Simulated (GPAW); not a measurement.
Crystal: V.

```xyz
1
Lattice="-1.5144 1.5144 1.5144 1.5144 -1.5144 1.5144 1.5144 1.5144 -1.5144" Properties=species:S:1:pos:R:3 pbc="T T T"
V     0.0000    0.0000    0.0000
```

Base run:

* Program: GPAW 26.7.0
* Functional: PBEsol
* Potentials or basis: PAW data sets generated in the run's folder for this functional
* Cutoff: 600 eV
* Basis: pw
* k mesh: 12 × 12 × 12
* Occupations: fermi-dirac, width 0.05 eV
* Spin: collinear spin, ferromagnetic start
* Starting moments: [2.0] μB
* Hubbard terms: V d U = 2 eV

Its results: pressure -5.2 GPa; net moment 0.62 μB per cell; site moments V +0.51 μB.

Q: The run is repeated on the same cell with these changes: hubbard terms from V d U = 2 eV to V d U = 6 eV. What comes out?

A: Pressure 58.8 GPa; net moment 2.63 μB per cell; site moments V +2.34 μB.

Caveats: the U is typed as a test and isn't derived for this compound; the pressure on the cell as given is tens of GPa (some runs).

Of two timed runs behind this (PBEsol+U band structure), the shorter needed 38 s of wall time and the longer 51 s, on one thread of Arm Neoverse V1. The hosts were shared with other jobs, which can slow a run.
